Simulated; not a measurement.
**Structure relaxation of BaHI**

Computed with an electronic-structure code, DFT PBEsol, scalar-relativistic, plane waves, PAW. Cutoff 420 eV, Γ-centred k mesh, Gaussian smearing, no spin polarisation in the final step.

The start is a database structure of BaHI, space group P4/nmm (No. 129).

```
Ba H I
1.0
     4.82800    0.00000    0.00000
     0.00000    4.82800    0.00000
     0.00000    0.00000    7.86700
Ba H I
2 2 2
Direct
  0.00000 0.50000 0.19000
  0.50000 0.00000 0.81000
  0.00000 0.00000 0.00000
  0.50000 0.50000 0.00000
  0.00000 0.50000 0.68000
  0.50000 0.00000 0.32000
```

Steps on the 4×4×2 mesh (6 atoms). 5 of 5 steps are shown, and the free energy counts from the last. Trial steps that were taken back and renewals of the plane-wave basis can be among the rows.

```tsv
step	ΔF (meV/atom)	V (Å³/atom)	P (GPa)	largest force component (eV/Å)
1	48.1	30.56	-2.42	0.583
2	3.3	28.24	-0.67	0.205
3	-0.1	27.73	-0.18	0.043
4	-0.5	27.50	0.03	0.017
5	0.0	27.50	0.02	0.017
```

A final relaxation ran on a 6×6×4 mesh. The relaxed crystal, P4/nmm (No. 129):

```cif
data_structure
_symmetry_space_group_name_H-M 'P4/nmm:1'
_symmetry_Int_Tables_number 129
_cell_length_a 4.6689
_cell_length_b 4.6689
_cell_length_c 7.5400
_cell_angle_alpha 90.000
_cell_angle_beta 90.000
_cell_angle_gamma 90.000
_cell_volume 164.36
loop_
_atom_site_label
_atom_site_type_symbol
_atom_site_symmetry_multiplicity
_atom_site_Wyckoff_symbol
_atom_site_fract_x
_atom_site_fract_y
_atom_site_fract_z
_atom_site_occupancy
Ba1 Ba 2 c 0.00000 0.50000 0.17284 1
H1 H 2 a 0.00000 0.00000 0.00000 1
I1 I 2 c 0.00000 0.50000 0.66104 1
```

For BaHI, the volume per atom is 27.39 Å³. The density is 5.36 g/cm³. The energy over the elements is -1.279 eV/atom and the gap on the 6×6×4 mesh is 2.42 eV.

Energies over the elements count from the elements' standard structures at the same level (H₂ as a molecule), with no empirical corrections.

The final run used a 6×6×4 mesh on its 6-atom cell and 0.02 eV smearing. Spin–orbit coupling is left out.

Symmetry constrained the relaxation, so the result can be a saddle point.

Cost: 3 runs of about 1.4 core-minutes in all, on Arm Neoverse V2 (shared hosts).